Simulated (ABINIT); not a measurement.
The system is TiAu.

```xyz
2
Lattice="2.9865 0.0000 0.0000 -1.4932 2.5864 0.0000 0.0000 0.0000 4.5540" Properties=species:S:1:pos:R:3 pbc="T T T"
Au    0.0000    1.7242    2.2770
Ti    0.0000    0.0000    0.0000
```

Measurements of this composition are mostly on another form, of space group No. 51.

Base run:

| Item | Value |
| --- | --- |
| Program | ABINIT 10.8.3 (patched build) |
| Functional | PBE |
| Potentials or basis | JTH PAW PBE v2.0 |
| Cutoff | 653 eV |
| k mesh | 10 × 10 × 6 |
| Occupations | fermi-dirac, width 0.05 eV |
| Spin | no spin polarisation |

Its results: band gap on the k mesh none (metal or under the smearing width); pressure -1.0 GPa.

Problem. After a change of settings the same cell gave: band gap on the k mesh none (metal or under the smearing width); pressure -3.4 GPa. Which change was it?
A. functional from PBE to RPBE
B. functional from PBE to PBEsol
C. functional from PBE to PBEsol; potentials or basis from JTH PAW PBE v2.0 to PseudoDojo NC SR PBEsol v0.4.1 standard; cutoff from 653 eV to 1143 eV; valence electrons from 23 to 31
D. functional from PBE to SCAN

Solution. D.

Caveats: the PAW data sets were made with another functional, which shifts forces and pressure a little (some runs).

Timing: 12 timed runs behind this (inputs of 2 atoms) needed 79 s to 3.6 min of wall time each (median 89 s), on one thread of Arm Neoverse V1 or Arm Neoverse V2. For example: PBE single point, 79 s; RPBE single point, 82 s; PBEsol single point (2 runs), 88 s to 2.2 min each; SCAN single point, 3.6 min. The times give a sense of scale, and aren't a controlled comparison. The hosts were shared with other jobs.
